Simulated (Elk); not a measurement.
Cl L2,3-edge absorption of NaCl

```
CELL_PARAMETERS angstrom
0.00000 2.83175 2.83175
2.83175 0.00000 2.83175
2.83175 2.83175 0.00000
ATOMIC_POSITIONS crystal
Na 0.00000 0.00000 0.00000
Cl 0.50000 0.50000 0.50000
```

Atoms are numbered in the order listed.

The structure is an experimental refinement, used without relaxation. It was measured hot, at 423 K.

Level of theory: Elk 11.2.3 with local patches, DFT, PBE, all-electron APW+lo, Dirac cores, scalar-relativistic bands with second-variational spin-orbit coupling.

Sampling and basis: a Γ-centred 9×9×9 k mesh, Fermi–Dirac smearing of 0.272 eV, R·Kmax = 8 on the mean sphere radius, lmax = 10, no spin polarisation; Elk's stock basis has no local orbital for empty d or f shells, so empty levels can lie too high; no run of a second program bears this one out, and levels, gaps and moments can depend on Elk's basis and start; second-variational spin–orbit splittings of p shells run somewhat low.

The Cl 2p shell is put among the bands by a local orbital, and Im ε is summed over dipole transitions between independent particles: no core hole and no many-body shifts, Lorentzian width 0.27 eV, then smoothed by a Gaussian of σ = 0.45 eV. The mean is that of the xx, yy and zz components. Energies count from the threshold (the core level to the lowest empty state), 187 eV on the Kohn–Sham scale; measured edges lie higher. Transitions from the deeper spin–orbit partner start 1.7 eV higher, and overlap the range shown. Heights depend on the basis. Peak positions grow less certain, by 1 to 2 eV, past some 12 eV over an onset, and fine ripples come from the finite k mesh.

(1) Where do the distinct peaks (prominence of 5 units or more within the range shown) of the orientation-averaged spectrum lie (height, with the largest as 100)?

(2) Tabulate the spectrum, scaled to 100 at the maximum of the mean.

Results:

(1) 6.7 eV (67), 12.8 eV (100).

(2) 
```tsv
E − threshold (eV)	mean
-1.4	2
-0.7	3
0.1	5
0.8	9
1.5	17
2.2	31
2.9	43
3.7	48
4.4	56
5.1	59
5.8	59
6.6	67
7.3	62
8.0	58
8.7	62
9.5	58
10.2	56
10.9	67
11.6	68
12.3	90
13.1	97
13.8	83
14.5	85
15.2	75
16.0	60
16.7	51
17.4	48
```

The Elk run behind this (2 atoms in its input) took 1.9 min (wall time) on one thread (processor not recorded).
